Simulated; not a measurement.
Crystal: CuO.

```
Cu O
1.0
     2.87950    0.00000    0.00000
     0.03907    2.87928    0.00000
     0.01750    0.01724    5.17634
Cu O
2 2
Direct
  0.00000 0.50000 0.00000
  0.50000 0.00000 0.50000
  0.99842 0.00167 0.74989
  0.00158 0.99833 0.25011
```

The cell comes from a database or a generator and needn't be the stable form of this composition.

```yaml
Program: an electronic-structure code
Task: single point
Functional: PBE
Potentials_or_basis: built-in PAW
Cutoff: "420 eV (not typed: the program's choice for these potentials)"
k_mesh: 9 × 9 × 5
Occupations: fermi-dirac, width 0.05 eV
Spin: no spin polarisation
```

On this cell: pressure 5.8 GPa; largest force 0.012 eV/Å; band gap on the k mesh none (metal or under the smearing width).

The same run follows on a disturbed copy (atoms moved at random, drawn with an rms of 0.05 Å):

```xyz
4
Lattice="2.8795 0.0000 0.0000 0.0391 2.8793 0.0000 0.0175 0.0172 5.1763" Properties=species:S:1:pos:R:3 pbc="T T T"
Cu   -0.0177    1.4585   -0.0007
Cu    1.4094    0.0115    2.6013
O     2.8805   -0.0141    3.8669
O     0.0432    2.8597    1.2942
```

Problem. What changes?

Solution. The energy (extrapolated to zero smearing) moves by +7.9 meV/atom; pressure 6.1 GPa; largest force 0.676 eV/Å; band gap on the k mesh none (metal or under the smearing width).

Forces in eV/Å, atoms in the order of the input:
```
Cu   0.119 -0.665 -0.011
Cu   0.533 -0.110 -0.324
O   -0.337  0.406  0.289
O   -0.316  0.369  0.046
```

Stress tensor (GPa, compression positive):
```
 6.93  0.08 -0.10
 0.08  6.34 -0.23
-0.10 -0.23  5.11
```

Caveats: the run has no spin polarisation; semilocal functionals often make such compounds metallic where correlation or magnetic order opens a gap, which also shifts bond lengths.

Of two timed runs behind this (PBE single point; inputs of 4 atoms), the shorter took 7.2 s of wall time and the longer 12 s, on 2 threads of AMD EPYC 7R43 (Zen 3). Launch command: `dft run input.yaml --threads 2 --pin off --max-ram 5120MiB --backend cpu --events-out ev --progress --plain --runs-dir out`. The hosts were shared, so the times are rough. The program was a development build.
